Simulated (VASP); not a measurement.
**From an unnamed-code input to VASP: CuCl (database structure)**

Unnamed-code input

```yaml
crystal:
  lattice:
    - [1.8942213143, 1.0936291857, 3.0929553592]
    - [-1.8942213143, 1.0936291857, 3.0929553592]
    - [0.0, -2.1872583714, 3.0929553592]
  atoms:
    - { symbol: Cu, position: [0.9914881375, 0.9914881375, 0.9914881375] }
    - { symbol: Cl, position: [0.2415118625, 0.2415118625, 0.2415118625] }
kpoints:
  mp_grid: { grid: [8, 8, 8] }
  band_path:
    path:
      - [0.0, 0.0, 0.0]
      - [0.499999999, 0.4999681967, -3.18023e-05]
      - [0.6249920489, 0.624952296, 0.2499602471]
      - [0.749976149, 0.3749284471, 0.3749522981]
      - [0.4999840994, 0.4999522971, 0.4999681977]
      - [0.7499840988, 0.4999363964, 0.2499522976]
    npoints: 1
hamiltonian:
  xc: pbe
scf:
  occupations: { method: fermi_dirac, width: 0.02 }
  n_extra_bands: 4
output:
  forces: true
  stress: true
  eigenvalues: true
```

Question: Which VASP files do the same job?

Answer: 

INCAR

```
LREAL = .FALSE.
NELM = 120
LWAVE = .FALSE.
LCHARG = .TRUE.
EDIFF = 1E-7
IBRION = -1
ENCUT = 520
NBANDS = 16
SIGMA = 0.02
NSW = 0
ISMEAR = -1
GGA = PE
LELF = .TRUE.
PREC = Accurate
ISIF = 2
LASPH = .TRUE.
```

KPOINTS

```
KPOINTS created by Atomic Simulation Environment
0
Gamma
8 8 8
0 0 0
```

KPOINTS_OPT

```
special points
6
Reciprocal
0.0000000000 0.0000000000 0.0000000000 1
0.4999999990 0.4999681967 -0.0000318023 1
0.6249920489 0.6249522960 0.2499602471 1
0.7499761490 0.3749284471 0.3749522981 1
0.4999840994 0.4999522971 0.4999681977 1
0.7499840988 0.4999363964 0.2499522976 1
```

POSCAR

```
Cu Cl
 1.0000000000000000
     1.8942213142540580    1.0936291856893072    3.0929553592267132
    -1.8942213142540580    1.0936291856893072    3.0929553592267132
    -0.0000000000000000   -2.1872583713786140    3.0929553592267132
 Cu  Cl
   1   1
Cartesian
 -0.0000000000000000  0.0000000000000004  9.1998856453882798
  0.0000000000000000  0.0000000000000001  2.2409562283913314
```

VASP ran with the recommended PBE PAW datasets (18 valence electrons in the cell). Other inputs would serve too.

```csv
,unnamed code,VASP
gap between bands v and c,0.60 eV,0.60 eV
least direct gap,0.60 eV,0.60 eV
pressure,2.0 GPa,2.1 GPa
```

Each program uses its own PAW datasets. VASP's cell holds 18 valence electrons and the unnamed code's 26. The unnamed code's stress includes a Pulay correction; VASP's doesn't.

Run time: the PBE single point behind this (2 atoms in its input) took 38 s of wall time on one MPI rank of Intel Xeon Platinum 8488C. Launch command: `mpirun -np 1 vasp_std`. The host was shared with other jobs.
